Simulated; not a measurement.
Write the native input for the program that does the following.

* Task: single point
* Functional: PBE
* Potentials or basis: all-electron LAPW, scalar-relativistic
* Cutoff: 182 eV (chosen from the basis error)
* Basis error allowed: 0.003 eV/atom
* k mesh: 8 × 8 × 8
* Occupations: fermi-dirac, width 0.02 eV
* Spin: no spin polarisation

Crystal: Pa.

```xyz
1
Lattice="-1.9625 1.9625 1.6190 1.9625 -1.9625 1.6190 1.9625 1.9625 -1.6190" Properties=species:S:1:pos:R:3 pbc="T T T"
Pa    0.0000    0.0000    0.0000
```

One way to write it, as run:

input.yaml

```yaml
crystal:
  lattice:
    - [-1.9625, 1.9625, 1.619]
    - [1.9625, -1.9625, 1.619]
    - [1.9625, 1.9625, -1.619]
  atoms:
    - { symbol: Pa, position: [0.0, 0.0, 0.0] }
kpoints:
  mp_grid: { grid: [8, 8, 8] }
scf:
  occupations: { method: fermi_dirac, width: 0.02 }
hamiltonian:
  xc: pbe
  pseudopotentials: { kind: all_electron, lapw: { basis_error: 0.003 } }
output:
  forces: true
  stress: true
  eigenvalues: true
```

Potentials or basis: all-electron LAPW, scalar-relativistic.

Command:

```console
$ dft run input.yaml --threads 2 --pin off --max-ram 5120MiB --backend cpu --events-out ev --progress --plain --runs-dir out
```

Results of the run:

The pressure is -1.4 GPa. The band gap on the k mesh is none (metal or under the smearing width).

Caveat: an open f shell can end in a state above the lowest; the k mesh is thin for a metal, which can move the energy by tens of meV per atom; spin-orbit coupling is left out, which moves the levels of the heavy elements.

Wall time 4.2 s on 2 threads of Arm Neoverse V1, on a shared host, peak memory 0.26 GiB.
